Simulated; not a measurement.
InPt3: pressure against volume

InPt3, Pm-3m, a = 3.993 Å. The structure is a COD entry; whether it is the stable form wasn't checked. The program: PBEsol, PAW, 420 eV, Γ-centred 10×10×10 mesh on 4 atoms, Gaussian smearing 0.10 eV; no spin polarisation. Symmetry fixes shape and atoms, so the cell is only scaled; pressure is positive in compression.

| V (Å³/atom) | P (GPa) |
| --- | --- |
| 14.960 | ? |
| 15.437 | 7.53 |
| 15.915 | -0.02 |
| 16.392 | -6.25 |
| 16.869 | -11.39 |

Take V0 = 15.915 Å³/atom, count pressures from its P0 = -0.02 GPa, fit the third-order Birch–Murnaghan form to the other rows, and predict the missing pressure.

With the Eulerian strain f = ½[(V0/V)^(2/3) − 1] and y = (P − P0)/[3f(1 + 2f)^(5/2)], the form is the line y = B0 + 1.5 B0 (B0′ − 4) f. Rows (f, y): 0.01027, 232.9; -0.00975, 223.7; -0.01903, 219.4. Means f = -0.006170, y = 225.33; Σ(Δf)² = 0.0004485, ΣΔfΔy = 0.2065; the slope is their ratio. y = 228.2 + 460.6 f GPa, so B0 = 228.2 GPa and B0′ = 4 + 2 × (460.6)/(3 × 228.2) = 5.35. At V = 14.960, f = 0.02106, y = 237.90 and P = 16.64 GPa. The run gave 16.65 GPa, so the fit is 0.01 GPa too low, a small miss on the scale of the series. The form still works here, 33 % of the fitted range beyond its end.

Spin–orbit coupling is left out, which can shift energies with elements as heavy as these.

Wall-clock times with 4 atoms in the input, where recorded: PBEsol single point (7 runs), 6.2 to 10 s each on one thread; PBEsol cell relaxation, 7.3 s on 4 threads. They ran on Arm Neoverse V2. Each time covers all that its run computed. The hosts were shared with other jobs. The program was a development build.
